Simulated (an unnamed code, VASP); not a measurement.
## SrTe in VASP and in the unnamed code

```
Sr Te
1.0
     4.08792    0.00511    0.00000
     0.00511    4.08792    0.00000
     0.00000    0.00000    4.08792
Sr Te
1 1
Direct
  0.00000 0.00000 0.00000
  0.50000 0.50000 0.50000
```

Change from the starting cell: strain +0.0025 x Voigt [0, 0, 0, 0, 0, 1], atoms carried along.

Alike in both runs: task single point; functional PBEsol; k mesh 8 × 8 × 8; occupations gaussian, width 0.03 eV; no spin polarisation.

|  | VASP | unnamed code |
| --- | --- | --- |
| version | VASP 6.6.1 | unnamed code |
| potentials or method | VASP PAW PBE potentials, release 64 (Sr_sv, Te) | scalar-relativistic, plane waves, PAW |
| plane-wave cutoff (eV) | 520 | 420 |
| valence electrons in the cell | 16 | 26 |

The unnamed code gave:

| Item | Value |
| --- | --- |
| gap on the k mesh at the Fermi level (eV) | 0.40 |
| least direct gap on the mesh (eV) | 0.40 |
| pressure (GPa) | -1.9 |

**Question.** What did VASP give for the same quantities?

**Answer.** gap on the k mesh at the Fermi level (eV): 0.38; least direct gap on the mesh (eV): 0.38; pressure (GPa): -1.8.

The two sets of potentials don't hold the same shells in valence.

Caveats: the PAW data sets were made with another functional, which shifts forces and pressure a little (VASP); spin-orbit coupling is left out, which moves the levels of the heavy elements. A k mesh can miss the band edges.
